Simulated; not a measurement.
What DFT gives for Cr3Os

```
Os Cr
1.0
     4.69492    0.00000    0.00000
     0.00000    4.69492    0.00000
     0.00000    0.00000    4.69492
Os Cr
2 6
Direct
  0.00000 0.00000 0.00000
  0.50000 0.50000 0.50000
  0.25000 0.00000 0.50000
  0.50000 0.75000 0.00000
  0.75000 0.00000 0.50000
  0.50000 0.25000 0.00000
  0.00000 0.50000 0.75000
  0.00000 0.50000 0.25000
```

Level: r2SCAN, no spin polarisation; 500 eV; 7×7×7 Γ-centred mesh; fermi-dirac occupations (width 0.1 eV); the program, fixed geometry.

Task: How is the charge shared?

Result: Bader charges in e: Cr +0.55, Os -1.64. In the mean Cr gives up most and Os takes most.

Task: Is the cell too large or too small?

Result: The pressure is -14.6 GPa (compression positive), so with the atoms held at these fractions the cell would first shrink.

Task: Is there a gap?

Result: It is a metal, with about 10 states/eV a cell as the mean within 0.25 eV of the Fermi level, mostly Cr d (82 %) and Os d (14 %).

Task: Is it stable against the elements?

Result: 0.26 eV an atom against the elements' usual phases (free molecules for gases, crystals otherwise, with no correction for O₂ or N₂), so at this geometry it isn't bound against them. Relaxing would lower it.

Origin: a database entry at a rescaled volume. Caveats: no spin polarisation, so a magnetic state may lie lower; atoms or cell far from equilibrium.

Cost: the run behind this (8 atoms in its input) took 65 s (wall time) on one thread (processor not recorded). The program was a development build.
